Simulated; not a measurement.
**ZrPbO3: pressure against volume**

ZrPbO3, Pnma, a = 5.828 Å, b = 8.221 Å, c = 5.810 Å. The structure is a Materials Project entry; whether it is the stable form wasn't checked. The program: PBEsol, PAW, 420 eV, Γ-centred 4×4×4 mesh on 20 atoms, Gaussian smearing 0.02 eV; no spin polarisation. Shape and atoms are relaxed at each volume; pressure is positive in compression.

| V (Å³/atom) | P (GPa) |
| --- | --- |
| 12.249 | 27.74 |
| 12.666 | 19.13 |
| 13.084 | ? |
| 13.501 | 5.42 |
| 13.919 | 0.00 |
| 14.336 | -4.64 |

Question: Take V0 = 13.919 Å³/atom, fit the third-order Birch–Murnaghan form to the other rows, and predict the missing pressure.

Answer: With the Eulerian strain f = ½[(V0/V)^(2/3) − 1] and y = P/[3f(1 + 2f)^(5/2)], the form is the line y = B0 + 1.5 B0 (B0′ − 4) f. Rows (f, y): 0.04447, 168.0; 0.03245, 167.9; 0.01027, 167.2; -0.00974, 166.8. Means f = 0.01936, y = 167.47; Σ(Δf)² = 0.001731, ΣΔfΔy = 0.04089; the slope is their ratio. y = 167.0 + 23.62 f GPa, so B0 = 167.0 GPa and B0′ = 4 + 2 × (23.62)/(3 × 167.0) = 4.09. At V = 13.084, f = 0.02105, y = 167.50 and P = 11.73 GPa. The run gave 11.74 GPa, so the fit is 0.01 GPa too low, within twice the rms miss on the fitted rows (0.009 GPa).

Spin–orbit coupling is left out, which can shift energies with elements as heavy as these.

Cost: 6 runs of about 86 core-minutes in all, on AMD EPYC (Zen 3) (shared hosts).

The pressure rises ever more steeply as the cell shrinks, and the lattice softens under tension. This is the usual response of an ionic-covalent oxide: short-range repulsion between overlapping electron shells grows faster with compression than the electrostatic and covalent attraction. The bulk modulus of 167.0 GPa probably reflects mainly the stiff Zr–O framework, with octahedral tilting and shifts of the lead ions offering softer ways to take up volume. How much each contributes can't be read from a pressure–volume curve alone.

Because B0′ is close to 4, the third-order term is only a small correction, and the normalised pressure stays almost flat from expansion to strong compression. The close match at the missing point therefore supports a single smooth branch across this range, with no sign of an abrupt structural collapse. It is an interpolation, however, and says little about how well the fit would hold at higher pressures. Nor does a smooth curve exclude a transition to another perovskite distortion, such as the antipolar arrangement known for lead zirconate at ambient conditions.
